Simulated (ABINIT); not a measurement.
HfS2:

```xyz
3
Lattice="3.6397 0.0000 0.0000 -1.8198 3.1520 0.0000 0.0000 0.0000 6.0556" Properties=species:S:1:pos:R:3 pbc="T T T"
Hf    0.0000    0.0000    0.0000
S     0.0000    2.1014    1.4294
S     1.8198    1.0507    4.6262
```

The cell is a database's computed one.

Base run:

- Program: ABINIT 10.8.3 (patched build)
- Functional: PBE
- Potentials or basis: JTH PAW PBE v2.0
- Cutoff: 544 eV
- k mesh: 8 × 8 × 5
- Occupations: fermi-dirac, width 0.05 eV
- Spin: no spin polarisation

Its results: band gap on the k mesh 1.22 eV, indirect (least direct gap 1.93 eV); pressure 1.5 GPa; largest force 0.164 eV/Å.

Question: After a change of settings the same cell gave: band gap on the k mesh 1.13 eV, indirect (least direct gap 1.85 eV); pressure -1.7 GPa; largest force 0.047 eV/Å. Which change was it?
A. functional from PBE to PW91
B. functional from PBE to PBEsol; k mesh from 8 × 8 × 5 to 3 × 3 × 2
C. functional from PBE to PBEsol

Answer: C.

PBEsol binds more tightly than PBE, so the same cell stands under less pressure.

Caveats: spin-orbit coupling is left out, which moves the levels of the heavy elements; this functional lacks dispersion, which binds the layers, so the pressure and a relaxed spacing across them are unreliable; the PAW data sets were made with another functional, which shifts forces and pressure a little (some runs).

Wall time of the runs with 3 atoms in the input: PBEsol single point, 14 s; PBE band structure, 83 s; PBEsol band structure, 91 s; PW91 band structure, 93 s. They ran on one thread of Arm Neoverse V2. Launch command: `abinit run.abi > log 2>&1`. This isn't a like-for-like benchmark. The hosts were shared with other jobs.
